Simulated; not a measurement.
# 39K NMR of the central transition in K2GeF6

Cell: a computed structure from the Materials Project (it need not be an observed phase), atoms as given.

Space group P6_3mc (No. 186); a = 5.6850, c = 9.2268 Å, γ = 120.00°.

| site | Wyckoff | site symmetry | x | y | z |
| --- | --- | --- | --- | --- | --- |
| K1 | 2a | 3m. | 0.0000 | 0.0000 | 0.0973 |
| K3 | 2b | 3m. | 0.6667 | 0.3333 | 0.3734 |
| Ge | 2b | 3m. | 0.6667 | 0.3333 | 0.7574 |
| F7 | 6c | .m. | 0.5177 | 0.4823 | 0.6419 |
| F13 | 6c | .m. | 0.1802 | 0.8198 | 0.3654 |

One atom of each set is listed.

Level of theory: DFT, r2SCAN, plane waves and PAW, scalar-relativistic, 500 eV cutoff, Γ-centred 5×5×3 k-points, Fermi–Dirac smearing 0.02 eV.

39K has I = 3/2 and Q = 60.30 mb (Pyykkö 2018); at 18.8 T its Larmor frequency is ν₀ = 37.4 MHz. Only the quadrupole interaction is simulated: positions count from each site's isotropic chemical shift, and J coupling is left out, as are shift anisotropy and dipolar coupling, which fast spinning averages.

(1) What does the 39K spectrum (fast magic-angle spinning) show for each site?

Results:

(1) 

```csv
site,first shell,C_Q (MHz),η,P_Q (MHz),δ_QIS (ppm),breadth (kHz)
K1,12 F at 2.78–3.04 Å,0.717,0.00,0.717,-9.20,0.737
K3,12 F at 2.80–2.88 Å,-0.395,0.00,0.395,-2.79,0.224
```

δ_QIS = −(ν_Q²/30ν₀²)[I(I+1) − 3/4](1 + η²/3) × 10⁶ ppm with ν_Q = 3|C_Q|/[2I(2I−1)]; it falls as 1/B₀² in ppm, and the breadth as 1/B₀ in kHz.

An axis of threefold or higher order runs through K1 and K3, so V_zz lies along it and η is zero.

Time and hardware: the run behind this (18 atoms in its input) took 74 s (wall time) on one thread of Arm Neoverse V1. Command: `dft run input.yaml --threads 1 --pin off --max-ram 2560MiB --backend cpu --events-out ev --progress --plain --runs-dir out`. The host was shared with other jobs. The program was a development build.
